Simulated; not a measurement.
## YNi₂B₂C

**What was measured.** From “Electron-momentum dependence of electron-phonon coupling underlies dramatic phonon renormalization in YNi2B2C”, 2022, pmc:8752669, for a bulk crystal of YNi2B2C: lattice constant a 3.51 Å; lattice constant c 10.53 Å.

Method: PBE, scalar-relativistic; collinear spin; PAW, 420 eV, 12×12×12 k-mesh, Gaussian smearing of 0.05 eV. The datasets are the program's generated set soft_2.

```
B C Ni Y
1.0
    -1.77103    1.77103    5.20825
     1.77103   -1.77103    5.20825
     1.77103    1.77103   -5.20825
B C Ni Y
2 1 2 1
Direct
  0.14360 0.14360 0.00000
  0.85640 0.85640 0.00000
  0.00000 0.00000 0.00000
  0.75000 0.25000 0.50000
  0.25000 0.75000 0.50000
  0.50000 0.50000 0.00000
```

The chain of runs began from a structure of the Materials Project database, expanded in volume; all values here are this work's own. Such entries can be computed or ordered models and not known phases.

Magnetic state: non-magnetic, site spin moments none.

The cell above was scaled in volume, and shape and atoms were relaxed at each volume within its symmetry. Energies are counted from the cell above.

Cell and atoms are those of this level's equilibrium.

```tsv
V (Å³/atom)	ΔE (meV/atom)	P from the stress (GPa)
10.292	20.95	11.78
10.455	10.78	8.23
10.673	2.59	3.90
10.891	0.00	0.00
11.108	2.42	-3.48
11.326	9.35	-6.62
11.653	27.17	-10.72
11.980	52.67	-14.18
```

**Question.** Do the energies and the pressures agree? Compare −ΔE/ΔV between neighbouring points (1 meV/Å³ = 0.1602 GPa) with the mean of their pressures.

**Answer.** 
```tsv
interval (Å³/atom)	−ΔE/ΔV (GPa)	mean P (GPa)
10.29 to 10.46	10.0	10.0
10.46 to 10.67	6.0	6.1
10.67 to 10.89	1.9	2.0
10.89 to 11.11	-1.8	-1.7
11.11 to 11.33	-5.1	-5.1
11.33 to 11.65	-8.7	-8.7
11.65 to 11.98	-12.5	-12.5
```
They differ by 0.07 GPa at most.

**Question.** What do the two routes give for V0, B0 and B0′?

**Answer.** A third-order Birch–Murnaghan fit of the energies: V0 = 10.89 Å³/atom, B0 = 184 GPa, B0′ = 4.5. A polynomial of P in ln V, with B = −dP/d ln V at P = 0: V0 = 10.89 Å³/atom, B0 = 184 GPa, B0′ = 4.4.

B0·V0 = 184.2 GPa × 10.89 Å³ = 12.52 eV/atom sets the scale: near the minimum ΔE ≈ ½ B0 V0 x², with x = V/V0 − 1, and a pressure of 1.8 GPa squeezes the volume by about 1 %. At the ends of the curve: x = −5.5 % predicts 18.9 meV/atom and the run gives 20.9; x = +10.0 % predicts 62.7 meV/atom and the run gives 52.7. Compression costs more and expansion less than the parabola says, since the crystal stiffens as it shrinks; B0′ measures that.

**Against experiment.** Measured lattice constant a of YNi2B2C: 3.51 Å (quoted in “Electron-momentum dependence of electron-phonon coupling underlies dramatic phonon renormalization in YNi2B2C”, 2022, pmc:8752669). This calculation gives 3.542 Å (+0.9 %). A measured lattice constant c of YNi2B2C is 10.53 Å (quoted in “Electron-momentum dependence of electron-phonon coupling underlies dramatic phonon renormalization in YNi2B2C”, 2022, pmc:8752669); the calculated 10.417 Å misses it by -1.1 %. The calculation is for a static lattice, without zero-point motion or thermal expansion. The run is a metal.

Cost: 8 of the runs behind this (inputs of 6 atoms) needed 35 to 52 s of wall time each (median 39 s), on 4 threads of Intel Xeon Platinum 8488C (Sapphire Rapids). Launch command: `dft run input.yaml --threads 4 --pin off --max-ram 7168MiB --backend cpu --events-out ev --progress --plain --runs-dir out`. The hosts were shared with other jobs. The program was a development build.
